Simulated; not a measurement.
# Yb (Fm-3m): equation of state

How stiff is Yb in PBE, and what volume does it want? The cell is scaled to several volumes.

All numbers are computed with an electronic-structure code; they aren't measurements. Logs are shortened: lines on timing, memory, paths and dates and some standing lists are left out, and cuts for length are marked.

### 1 The structure

It takes space group Fm-3m (No. 225, cubic). The conventional cell has a = 5.486 Å, b = 5.486 Å, c = 5.486 Å, α = 90.00°, β = 90.00°, γ = 90.00°. Around Yb (site symmetry m-3m) lie 12 Yb at 3.88 Å.

### 2 Single point, PBE, collinear spin, ferromagnetic start, 38.80 Å³/atom (volume scaled by 0.94)

The input, input.yaml:

```yaml
crystal:
  lattice:
    - [0.0, 2.6871026548, 2.6871026548]
    - [2.6871026548, 0.0, 2.6871026548]
    - [2.6871026548, 2.6871026548, 0.0]
  atoms:
    - { symbol: Yb, position: [0.0, 0.0, 0.0], spin: 1.0 }
hamiltonian:
  xc: pbe
  pseudopotentials: { kind: paw }
magnetization:
  spin_polarized: true
kpoints:
  mp_grid: { grid: [8, 8, 8] }
scf:
  occupations: { method: fermi_dirac, width: 0.05 }
output:
  forces: true
  stress: true
  eigenvalues: true
  write_density: true
  write_potential: true
  elf: true
  volumetric_format: npy
```

Potentials or basis: built-in PAW.

Launch:

```bash
$ dft run input.yaml --threads 1 --pin off --max-ram 2560MiB --backend cpu --events-out ev --progress --plain --runs-dir out
```

Output:

```text
Warning: where an SCF of this run starts from atoms to list the orders of its open shells, Yb (site 0, from 0) starts with 0.44 μB on its 4f shell and 0.44 μB on its 5d shell, in the place of the 1.00 μB that the deck gives it: its open shells can hold no more by Hund's first rule. To start from spheres of the given moment, type scf.initial_density.shell_occupations: []
Warning: RAYON_NUM_THREADS=1 ignored (pool sized by the plan → 1); use --threads N
Engine: dft, aarch64-unknown-linux-gnu
Pseudopotentials: kind: paw
Pseudopotential: Yb, paw, valence charge 24, recommended cutoff 420 eV (normal), Yb.paw
Functional definition: PBE
  parameter kappa = 0.804
  parameter beta = 0.06672455060314922
  exchange = pbe_x(kappa = kappa, mu = beta*pi^2/3)
  correlation = pbe_c(beta = beta)
Crystal: 1 atoms, lattice volume = 38.805 Å³
Basis set: ecut = 420 eV, 749 PW (Γ), exchange–correlation on 54×54×54 points (8 copies of the dense FFT grid, shifted against one another)
Bands: 17, of which v1, the nominal top of the filled ones, is band 12 counted from 1 (11 counted from 0)
Symmetry: 48 space group operations
Space group: Fm-3m (ITA 225), of the structure as read, at distance tolerance 3.4e-5 Å
Magnetic group: BNS 225.116 (UNI 1618), of the structure as read, at distance tolerance 3.4e-5 Å
k-points: 29 of 512
Non-local potential: Yb, projectors of the file, l = 0: 3, l = 1: 2, l = 2: 2, l = 3: 3
PAW form: soft (Blöchl's): semilocal exchange-correlation on the pseudo side does not see the compensation charge
PAW one-centre angular grid: Yb, 590 points (default); XC on 64 Gauss nodes
Initial density: superposition of atomic densities (chi_scale 0.1, normalization cell)
Starting moments: Σ|m| = 1 μB on 1 of 1 site
Initial wavefunctions: pseudopotential atomic-orbital guess
Functional: x = pbe(κ = 0.804, μ = 0.2195149727645171), c = pbe(β = 0.06672455060314922)
iter 1 solved again at ethr=2.06e-4 eV; its pass at ethr=3.10e-3 eV (dr2=4.93e-2 eV) is discarded
SCF iter   1: F=—  HF=-13794.888897 eV  |F-HF|=—  |Δ(HF+E_count)|=         —  Δρ=3.05e-2 (↑3.05e-2 ↓2.54e-2)  dr2=4.96e-2  dr2_m=2.71e-1  M=0.278 μB ∫|m|=0.278 μB  β_m=0.30  ethr=2.06e-4  ⟨swp⟩=2.0  Hψ=6806  notcnv=0
Mixer restart at iter 1: flushing history
preconditioner: auto → Kerker (q_TF=auto, 2.518 Å⁻¹)  [metal: Δε(μ)=0.065 eV  Ē_g=10.292 eV  σ=0.050 eV  W_gap=0.31  n_scr=14 (ndim 8)  ℏωp=28.0 eV  f_vac=0.000  D(μ)=3.96/eV (n_scr^D=58)]
spin=Collinear: Kerker preconditioning applied to the charge; magnetization (m = ρ↑ − ρ↓) channel mixes plain (no charge-response kernel on spin).
SCF iter   2: F=—  HF=-13794.897690 eV  |F-HF|=—  |Δ(HF+E_count)|=   8.79e-3  Δρ=2.33e-2 (↑2.33e-2 ↓2.30e-2)  dr2=2.68e-2  dr2_m=1.87e-1  M=0.206 μB ∫|m|=0.206 μB  β_m=0.50  ethr=2.06e-4  ⟨swp⟩=2.1  Hψ=1243  notcnv=0
SCF iter   3: F=—  HF=-13795.054244 eV  |F-HF|=—  |Δ(HF+E_count)|=   1.57e-1  Δρ=8.30e-3 (↑8.30e-3 ↓2.09e-3)  dr2=2.59e-2  dr2_m=5.10e-3  M=0.033 μB ∫|m|=0.087 μB  β_m=0.46  ethr=1.12e-4  ⟨swp⟩=3.1  Hψ=2728  notcnv=0  defer=6
SCF iter   4: F=—  HF=-13794.992928 eV  |F-HF|=—  |Δ(HF+E_count)|=   6.13e-2  Δρ=9.94e-3 (↑9.94e-3 ↓1.71e-3)  dr2=2.56e-2  dr2_m=1.10e-2  M=0.006 μB ∫|m|=0.058 μB  β_m=0.73  ethr=1.08e-4  ⟨swp⟩=3.3  Hψ=2915  notcnv=0  defer=11
SCF iter   5: F=—  HF=-13794.998698 eV  |F-HF|=—  |Δ(HF+E_count)|=   5.77e-3  Δρ=3.45e-3 (↑2.89e-3 ↓3.45e-3)  dr2=1.40e-2  dr2_m=8.65e-5  M=0.018 μB ∫|m|=0.047 μB  β_m=0.87  ethr=1.07e-4  ⟨swp⟩=1.3  Hψ=1241  notcnv=0  defer=11
SCF iter   6: F=—  HF=-13795.020483 eV  |F-HF|=—  |Δ(HF+E_count)|=   2.18e-2  Δρ=3.27e-3 (↑3.27e-3 ↓2.46e-3)  dr2=2.45e-3  dr2_m=2.70e-3  M=-0.002 μB ∫|m|=0.004 μB  β_m=0.83  ethr=5.84e-5  ⟨swp⟩=3.2  Hψ=2320  notcnv=0  defer=12
SCF iter   7: F=—  HF=-13795.017598 eV  |F-HF|=—  |Δ(HF+E_count)|=   2.88e-3  Δρ=1.98e-3 (↑5.55e-4 ↓1.98e-3)  dr2=1.13e-3  dr2_m=4.99e-4  M=0.009 μB ∫|m|=0.016 μB  β_m=0.85  ethr=1.02e-5  ⟨swp⟩=2.1  Hψ=2139  notcnv=0  defer=12
SCF iter   8: F=—  HF=-13795.020044 eV  |F-HF|=—  |Δ(HF+E_count)|=   2.45e-3  Δρ=2.62e-4 (↑2.62e-4 ↓2.41e-4)  dr2=9.49e-5  dr2_m=5.30e-7  M=0.002 μB ∫|m|=0.004 μB  β_m=0.92  ethr=4.71e-6  ⟨swp⟩=3.0  Hψ=2023  notcnv=0  defer=12
SCF iter   9: F=—  HF=-13795.020149 eV  |F-HF|=—  |Δ(HF+E_count)|=   1.05e-4  Δρ=2.62e-4 (↑2.62e-4 ↓2.60e-4)  dr2=2.31e-7  dr2_m=2.41e-5  M=0.001 μB ∫|m|=0.001 μB  β_m=0.95  ethr=3.95e-7  ⟨swp⟩=2.7  Hψ=2123  notcnv=0  defer=12
SCF iter  10: F=—  HF=-13795.020147 eV  |F-HF|=—  |Δ(HF+E_count)|=   1.91e-6  Δρ=9.71e-5 (↑9.71e-5 ↓8.48e-5)  dr2=1.09e-7  dr2_m=2.93e-6  M=0.000 μB ∫|m|=0.000 μB  β_m=0.97  ethr=9.61e-10  ⟨swp⟩=2.9  Hψ=2004  notcnv=0  defer=12
SCF iter  11: F=—  HF=-13795.020148 eV  |F-HF|=—  |Δ(HF+E_count)|=   3.57e-7  Δρ=1.27e-5 (↑1.27e-5 ↓9.13e-6)  dr2=1.55e-7  dr2_m=1.90e-9  M=0.000 μB ∫|m|=0.000 μB  β_m=0.99  ethr=4.55e-10  ⟨swp⟩=2.7  Hψ=1727  notcnv=0  defer=12
SCF iter  12: F=—  HF=-13795.020148 eV  |F-HF|=—  |Δ(HF+E_count)|=   2.65e-7  Δρ=3.82e-6 (↑2.63e-6 ↓3.82e-6)  dr2=4.00e-9  dr2_m=3.27e-9  M=0.000 μB ∫|m|=0.000 μB  β_m=0.99  ethr=4.55e-10  ⟨swp⟩=3.1  Hψ=1960  notcnv=0  defer=12
SCF iter  13: F=—  HF=-13795.020148 eV  |F-HF|=—  |Δ(HF+E_count)|=   7.12e-9  Δρ=3.11e-6 (↑2.44e-6 ↓3.11e-6)  dr2=1.07e-8  dr2_m=7.06e-11  M=0.000 μB ∫|m|=0.000 μB  β_m=0.91  ethr=1.67e-11  ⟨swp⟩=3.1  Hψ=2142  notcnv=0  defer=12
SCF iter  14: F=-13795.020148 eV  HF=-13795.020148 eV  |F-HF|=4.19e-9  |Δ(HF+E_count)|=   1.92e-8  Δρ=1.63e-6 (↑1.63e-6 ↓1.58e-6)  dr2=3.50e-9  dr2_m=3.04e-12  M=0.000 μB ∫|m|=0.000 μB  ethr=1.67e-11  ⟨swp⟩=7.7  Hψ=6954  notcnv=0
SCF 1 converged in 14 iterations: F = -13795.020148 eV  dr2 = 3.50e-9
WARN: the starting moments were not kept: the SCF closed with an absolute magnetisation of 6.7e-6 μB, where they sum to 1 μB in size (1 site). That is at most 0.1 of that sum. Measured as dr2_m measures the in/out step, that magnetisation stands 4.5e-12 eV from none, at or under the dr2_threshold of 1.0e-7 eV: it is no larger than a step whose dr2_m would equal this threshold. The system may hold no moment; this SCF shows only that its start led to no more than that. To try another start: raise the starting moments (crystal.atoms[].spin, magnetization.per_species, magnetization.initial_magnetization, or on a non-collinear deck that types none of these the spinor_matrix: blocks that start its atoms; where the total moment is fixed, keep their sum and leave initial_magnetization as it is; typed ones take the place of any that the run laid by itself, positive ones on a crystal's lanthanoids without a Hubbard term where scf.initial_density.shell_occupations: [] is typed) or, if the notice of its spin-set hold's release reads "site moments contracting" or "site moments show no strong build", lengthen the hold (scf.mixing.spin_hold: { on: { confirm: 4 } }). Each may lead to a state that holds a moment. A second SCF, from the converged charge density, with the starting moments and any scf.initial_density.shell_occupations laid on it anew, would have followed, and was not run: the deck does not ask for one (magnetization.retry_lost_moments is false, the default). To let it run, set magnetization.retry_lost_moments: true and run the deck again, where that key's refused combinations let it; where memory then withholds it, that run's warning says so.
SCF converged after 14 iterations
Magnetization: 0.0000 μB (12.0000 up, 12.0000 down)
Absolute magnetization: 0.0000 μB (∫|ρ↑−ρ↓|, with the PAW one-centre terms)
Spin contamination: 0.0000 ħ² per cell (⟨S²⟩ above its minimum at these occupations)
Per-site moments (μB) at R_I (Å): [(7.406686750746991e-7, 1.5675565198866)]
Free energy (F): -13795.020148 eV
Harris-Foulkes:  -13795.020148 eV  (|F-HF|=4.19e-9)
Internal energy: -13795.009191 eV  (E = F + TS)
E sigma→0 (E₀):  -13795.014670 eV
Entropy (-TS):   -0.010957 eV (-10.957 meV/atom)
Fermi energy:    9.764269 eV
--- Per-component energies (eV) ---
  E_band       = -22.302180
  E_kinetic    = 351.832609
  E_local      = -6449.264275  (includes V_loc(G=0)·N_el)
  E_nonlocal   = 553.428645
  E_hartree    = 2804.684319
  E_xc         = -161.976295
  E_vxc        = -201.567245  (∫ρ·V_xc dr)
  E_paw        = -7355.726575  (= ΣΔE_a)
  E_vpaw       = 113.893158  (= ΣTr[D̂ρ^β])
  E_aug_tail   = 0.000003  (compensation charges beyond the density's cutoff)
  E_ewald      = -3537.987623
  E_smearing   = -0.010957  (= −TS)
  E_closure    = 0.000000  (closes the sum)
  Σ components = -13795.020148   (vs F -13795.020148, Δ=0.00e0)
--- Forces (eV/Å), atoms counted from 1 ---
  atom   1  Yb    -0.00000000     0.00000000     0.00000000
  max |Σ_I F_I| component: 5.14e-32 eV/Å
--- Stress (GPa, compression-positive) ---
       -1.398458      -0.000000       0.000000
        0.000000      -1.398458      -0.000000
       -0.000000       0.000000      -1.398458
  P = ⅓ Tr σ = -1.3985 GPa (-13.985 kbar)
--- Band table (eV; the first three rows and the last of 58) ---
  k-point 0 ↑: bands = ["-41.9171", "-14.1833", "-14.1833", "-14.1833", "4.7426", "9.2911", "9.3740", "9.3740", "9.3740", "9.4548", "9.4548", "9.4548", "12.5521", "12.5521", "12.5521", "14.5254", "14.5254"]
  k-point 1 ↑: bands = ["-41.9154", "-14.2230", "-14.1886", "-14.1886", "5.0752", "9.2949", "9.3686", "9.3814", "9.3814", "9.4385", "9.4385", "9.4553", "12.1179", "12.7042", "12.7042", "14.3549", "14.3549"]
  k-point 2 ↑: bands = ["-41.9114", "-14.3171", "-14.2016", "-14.2016", "5.9937", "9.3073", "9.3561", "9.3923", "9.3923", "9.4146", "9.4146", "9.4564", "11.2589", "12.7710", "12.7710", "14.4807", "14.4807"]
  k-point 28 ↓: bands = ["-41.9018", "-14.3562", "-14.3562", "-14.2823", "9.3258", "9.3275", "9.3715", "9.3715", "9.3917", "9.3917", "9.4210", "9.7909", "10.4973", "10.4973", "12.3472", "16.3450", "16.3930"]
```

Run time: 4.6 s. Hardware: 1 thread of Arm Neoverse V2, shared host; peak memory 0.28 GiB.

Results:

```yaml
Free_energy: -13795.0201 eV
Pressure: -1.4 GPa
Band_gap_on_the_k_mesh: none (metal or under the smearing width)
Net_moment: 0.00 μB per cell
Absolute_moment: 0.00 μB per cell
```

Caveat: spin-orbit coupling is left out, which moves the levels of the heavy elements; the starting moments weren't kept.

### 3 Single point, PBE, collinear spin, ferromagnetic start, 39.63 Å³/atom (volume scaled by 0.96)

The input, input.yaml:

```yaml
crystal:
  lattice:
    - [0.0, 2.7060265364, 2.7060265364]
    - [2.7060265364, 0.0, 2.7060265364]
    - [2.7060265364, 2.7060265364, 0.0]
  atoms:
    - { symbol: Yb, position: [0.0, 0.0, 0.0], spin: 1.0 }
hamiltonian:
  xc: pbe
  pseudopotentials: { kind: paw }
magnetization:
  spin_polarized: true
kpoints:
  mp_grid: { grid: [8, 8, 8] }
scf:
  occupations: { method: fermi_dirac, width: 0.05 }
output:
  forces: true
  stress: true
  eigenvalues: true
```

Potentials or basis: built-in PAW.

Launch:

```bash
$ dft run input.yaml --threads 1 --pin off --max-ram 2560MiB --backend cpu --events-out ev --progress --plain --runs-dir out
```

Wall time 3.9 s (1 thread of Arm Neoverse V2, shared host); peak memory 0.28 GiB.

It converged, with:

```
Free energy            : -13795.0122 eV
Pressure               : -1.7 GPa
Band gap on the k mesh : none (metal or under the smearing width)
Net moment             : 0.00 μB per cell
Absolute moment        : 0.00 μB per cell
```

Caveat: spin-orbit coupling is left out, which moves the levels of the heavy elements; the starting moments weren't kept.

### 4 Single point, PBE, collinear spin, ferromagnetic start, 40.46 Å³/atom (volume scaled by 0.98)

input.yaml, as its differences from that of step 3:

```diff
@@ -2,5 +2,5 @@
   lattice:
-    - [0.0, 2.7060265364, 2.7060265364]
-    - [2.7060265364, 0.0, 2.7060265364]
-    - [2.7060265364, 2.7060265364, 0.0]
+    - [0.0, 2.7246893782, 2.7246893782]
+    - [2.7246893782, 0.0, 2.7246893782]
+    - [2.7246893782, 2.7246893782, 0.0]
   atoms:
```

Launch:

```bash
$ dft run input.yaml --threads 1 --pin off --max-ram 2560MiB --backend cpu --events-out ev --progress --plain --runs-dir out
```

It took 4 s on 1 thread of Arm Neoverse V2, shared host; peak memory 0.28 GiB.

The run converged. Its results:

```
Free energy            : -13795.0030 eV
Pressure               : -1.9 GPa
Band gap on the k mesh : none (metal or under the smearing width)
Net moment             : 0.00 μB per cell
Absolute moment        : 0.00 μB per cell
```

Caveat: spin-orbit coupling is left out, which moves the levels of the heavy elements; the starting moments weren't kept.

### 5 Single point, PBE, collinear spin, ferromagnetic start, 41.28 Å³/atom

input.yaml, as its differences from that of step 4:

```diff
@@ -2,5 +2,5 @@
   lattice:
-    - [0.0, 2.7246893782, 2.7246893782]
-    - [2.7246893782, 0.0, 2.7246893782]
-    - [2.7246893782, 2.7246893782, 0.0]
+    - [0.0, 2.7431, 2.7431]
+    - [2.7431, 0.0, 2.7431]
+    - [2.7431, 2.7431, 0.0]
   atoms:
@@ -20 +20,5 @@
   eigenvalues: true
+  write_density: true
+  write_potential: true
+  elf: true
+  volumetric_format: npy
```

Launch:

```bash
$ dft run input.yaml --threads 1 --pin off --max-ram 2560MiB --backend cpu --events-out ev --progress --plain --runs-dir out
```

Run time: 5.5 s. Hardware: 1 thread of Arm Neoverse V2, shared host; peak memory 0.28 GiB.

The run converged. Its results:

* Free energy: -13794.9925 eV
* Pressure: -2.1 GPa
* Band gap on the k mesh: none (metal or under the smearing width)
* Net moment: 0.00 μB per cell
* Absolute moment: 0.00 μB per cell

Caveat: spin-orbit coupling is left out, which moves the levels of the heavy elements; the starting moments weren't kept.

### 6 Single point, PBE, collinear spin, ferromagnetic start, 42.11 Å³/atom (volume scaled by 1.02)

The input, input.yaml:

```yaml
crystal:
  lattice:
    - [0.0, 2.7612667546, 2.7612667546]
    - [2.7612667546, 0.0, 2.7612667546]
    - [2.7612667546, 2.7612667546, 0.0]
  atoms:
    - { symbol: Yb, position: [0.0, 0.0, 0.0], spin: 1.0 }
hamiltonian:
  xc: pbe
  pseudopotentials: { kind: paw }
magnetization:
  spin_polarized: true
kpoints:
  mp_grid: { grid: [8, 8, 8] }
scf:
  occupations: { method: fermi_dirac, width: 0.05 }
output:
  forces: true
  stress: true
  eigenvalues: true
```

Potentials or basis: built-in PAW.

Launch:

```bash
$ dft run input.yaml --threads 1 --pin off --max-ram 2560MiB --backend cpu --events-out ev --progress --plain --runs-dir out
```

Run time: 4.3 s. Hardware: 1 thread of Arm Neoverse V2, shared host; peak memory 0.28 GiB.

Results (log left out):

```yaml
Free_energy: -13794.9809 eV
Pressure: -2.3 GPa
Band_gap_on_the_k_mesh: none (metal or under the smearing width)
Net_moment: 0.00 μB per cell
Absolute_moment: 0.00 μB per cell
```

Caveat: spin-orbit coupling is left out, which moves the levels of the heavy elements; the starting moments weren't kept.

### 7 Single point, PBE, collinear spin, ferromagnetic start, 42.93 Å³/atom (volume scaled by 1.04)

input.yaml, as its differences from that of step 6:

```diff
@@ -2,5 +2,5 @@
   lattice:
-    - [0.0, 2.7612667546, 2.7612667546]
-    - [2.7612667546, 0.0, 2.7612667546]
-    - [2.7612667546, 2.7612667546, 0.0]
+    - [0.0, 2.7791975606, 2.7791975606]
+    - [2.7791975606, 0.0, 2.7791975606]
+    - [2.7791975606, 2.7791975606, 0.0]
   atoms:
```

Launch:

```bash
$ dft run input.yaml --threads 1 --pin off --max-ram 2560MiB --backend cpu --events-out ev --progress --plain --runs-dir out
```

It took 5.5 s on 1 thread of Arm Neoverse V2, shared host; peak memory 0.28 GiB.

The run converged. Its results:

- Free energy: -13794.9684 eV
- Pressure: -2.5 GPa
- Band gap on the k mesh: none (metal or under the smearing width)
- Net moment: 0.00 μB per cell
- Absolute moment: 0.00 μB per cell

Caveat: spin-orbit coupling is left out, which moves the levels of the heavy elements; the starting moments weren't kept.

### 8 Single point, PBE, collinear spin, ferromagnetic start, 43.76 Å³/atom (volume scaled by 1.06)

input.yaml, as its differences from that of step 7:

```diff
@@ -2,5 +2,5 @@
   lattice:
-    - [0.0, 2.7791975606, 2.7791975606]
-    - [2.7791975606, 0.0, 2.7791975606]
-    - [2.7791975606, 2.7791975606, 0.0]
+    - [0.0, 2.7968999332, 2.7968999332]
+    - [2.7968999332, 0.0, 2.7968999332]
+    - [2.7968999332, 2.7968999332, 0.0]
   atoms:
```

Launch:

```bash
$ dft run input.yaml --threads 1 --pin off --max-ram 2560MiB --backend cpu --events-out ev --progress --plain --runs-dir out
```

It took 5.6 s on 1 thread of Arm Neoverse V2, shared host; peak memory 0.28 GiB.

The run converged. Its results:

- Free energy: -13794.9550 eV
- Pressure: -2.7 GPa
- Band gap on the k mesh: none (metal or under the smearing width)
- Net moment: 0.00 μB per cell
- Absolute moment: 0.00 μB per cell

Caveat: spin-orbit coupling is left out, which moves the levels of the heavy elements; the starting moments weren't kept.

### 9 Equation of state, PBE, collinear spin, ferromagnetic start

Potentials or basis: built-in PAW.

No new run: the results of the series are fitted here.

Results:

```yaml
Equilibrium_volume: "35.64 Å³/atom (rough: see the caveat)"
Bulk_modulus: 19.4 GPa (rough)
```

Energy against volume, from the lowest point:
| volume (Å³/atom) | energy (meV/atom) |
| --- | --- |
| 38.805 | 0.00 |
| 39.630 | 7.93 |
| 40.456 | 17.19 |
| 41.281 | 27.70 |
| 42.107 | 39.25 |
| 42.933 | 51.77 |
| 43.758 | 65.17 |

Caveat: the minimum lies near or beyond the end of the volumes run; spin-orbit coupling is left out, which moves the levels of the heavy elements. The state reached can hang on the start; a lower one may exist.
